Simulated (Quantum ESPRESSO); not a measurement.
Here is a Quantum ESPRESSO 7.5 calculation.

The input run.py:

```python
import numpy as np
from ase.calculators.espresso import Espresso, EspressoProfile
from ase.io import read

atoms = read('POSCAR')
atoms.set_initial_magnetic_moments([1.0, 1.0, 1.0, 4.0])

input_data = {
    'control': {'calculation': 'scf', 'prefix': 'pwscf', 'outdir': './tmp', 'tprnfor': True, 'tstress': True, 'disk_io': 'low'},
    'system': {'ecutwfc': 45.0, 'ecutrho': 360.0, 'nbnd': 49, 'occupations': 'smearing', 'smearing': 'fd', 'degauss': 0.00367493, 'nspin': 2, 'vdw_corr': 'grimme-d3', 'dftd3_version': 3},
    'electrons': {'conv_thr': 8e-10, 'electron_maxstep': 120, 'mixing_beta': 0.3},
}
pseudopotentials = {'Ni': 'ni_pbesol_v1.4.uspp.F.UPF', 'Mn': 'mn_pbesol_v1.5.uspp.F.UPF'}
profile = EspressoProfile(command='mpirun -n 2 pw.x -nk 2', pseudo_dir='pseudo')
dft = Espresso(profile=profile, input_data=input_data, pseudopotentials=pseudopotentials, kpts=(3, 3, 3), koffset=(0, 0, 0))
atoms.calc = dft

from ase.optimize import LBFGS
from ase.filters import FrechetCellFilter
done = LBFGS(FrechetCellFilter(atoms), trajectory='opt.traj').run(fmax=0.02, steps=30)
print('converged', done)
print('cell (A)', np.round(atoms.cell.cellpar(), 5))
print(f'energy {atoms.get_potential_energy():.8f} eV')
print('forces (eV/A)')
print(np.round(atoms.get_forces(), 6))
print('stress (eV/A^3, Voigt)')
print(np.round(atoms.get_stress(), 8))
print(f'Fermi level {dft.get_fermi_level():.4f} eV')
```

Contents of POSCAR:

```
MnNi3
1.0
    3.5930000000      0.0000000000      0.0000000000
    0.0000000000      3.5930000000      0.0000000000
    0.0000000000      0.0000000000      3.5930000000
Ni Mn
3 1
Direct
    0.5000000000      0.5000000000      0.0000000000
    0.5000000000      0.0000000000      0.5000000000
    0.0000000000      0.5000000000      0.5000000000
    0.0000000000      0.0000000000      0.0000000000
```

Potentials or basis: GBRV 1.5 PBEsol.

The run is started by

```bash
$ OMP_NUM_THREADS=1 python run.py
```

What does it give for the relaxed volume?

10.46 Å³/atom.

Estimate the absolute moment.

4.82 μB per cell.

Final structure:
```xyz
4
Lattice="3.4720 0.0000 0.0000 0.0000 3.4720 0.0000 0.0000 0.0000 3.4720" Properties=species:S:1:pos:R:3 pbc="T T T"
Ni    1.7360    1.7360    0.0000
Ni    1.7360    0.0000    1.7360
Ni    0.0000    1.7360    1.7360
Mn    0.0000    0.0000    0.0000
```

Caveat: the k mesh is coarse (spacing up to 0.58 Å⁻¹), so the values aren't converged; pairwise dispersion overbinds metals, which lowers pressure and volume.

Run time: the PBEsol+D3 cell relaxation behind this (4 atoms in its input) took 1.7 min on 2 MPI ranks of Arm Neoverse V1. The host was shared, so the time is rough.
